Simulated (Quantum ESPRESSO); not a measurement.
Runs of Quantum ESPRESSO 7.5 on TiMo. It takes space group Cmmm (No. 65, orthorhombic). The conventional cell has a = 3.187 Å, b = 4.721 Å, c = 4.251 Å, α = 90.00°, β = 90.00°, γ = 90.00°. Around Mo (site symmetry mmm) lie 4 Ti at 2.66 Å and 4 Mo at 2.85 Å. Ti (site symmetry mmm) is surrounded by 4 Mo at 2.66 Å and 4 Ti at 2.85 Å. The cell comes from a database or a generator and needn't be the stable form of this composition.

```csv
task,level,potentials or basis,cell,smearing,ASE optimiser,dispersion computed by,form of the LDA correlation,rVV10 parameter b,gap on the mesh (eV),pressure (GPa),relaxed volume (Å³/atom)
relaxation of cell and atoms,PBEsol+D4,GBRV 1.5 PBEsol,relaxed,fermi-dirac 0.05 eV,FIRE,dftd4 4.3.1 through ASE,-,-,none,0.1,15.18
relaxation of cell and atoms,PBEsol+D3,GBRV 1.5 PBEsol,relaxed,fermi-dirac 0.05 eV,BFGS,-,-,-,none,0.0,(a)
phonons,LDA,GBRV 1.5 LDA,relaxed,cold 0.136 eV,-,-,PZ81,-,none,0.0,-
band structure,PBEsol,GBRV 1.5 PBEsol,as given,fermi-dirac 0.05 eV,-,-,-,-,none,-7.0,-
relaxation of cell and atoms,PBEsol+rVV10,GBRV 1.5 PBEsol,relaxed,fermi-dirac 0.05 eV,BFGS,-,-,6.3,none,-0.2,15.10
```

Alike in all rows: no spin polarisation; k mesh 10 × 10 × 6; cutoff (eV) 612.

Question: Estimate the missing entries.

Answer: (a) 14.96.

Caveats: pairwise dispersion overbinds metals, which lowers pressure and volume (some runs); the mesh is thin for the phonons of a metal (some runs); rVV10's parameter b was fitted to another functional (some runs).

A k mesh can miss the band edges, and the runs leave out spin-orbit coupling on Mo.

A gap of «none» marks a metal or a gap under the smearing width.

Not every run made on this cell is shown here.

Run times: 5 timed runs behind this took 41 s to 16 min of wall time each (median 3.9 min), on 1 to 2 threads or MPI ranks of Arm Neoverse V2. Of these: PBEsol band structure (2 atoms), 41 s on 2 MPI ranks; PBEsol+D3 cell relaxation (2 atoms), 3.9 min on 2 MPI ranks; PBEsol+D4 cell relaxation (2 atoms), 12 min on 2 MPI ranks; LDA phonon run, 16 min on one thread. The times give a sense of scale, and aren't a controlled comparison. The hosts were shared with other jobs.
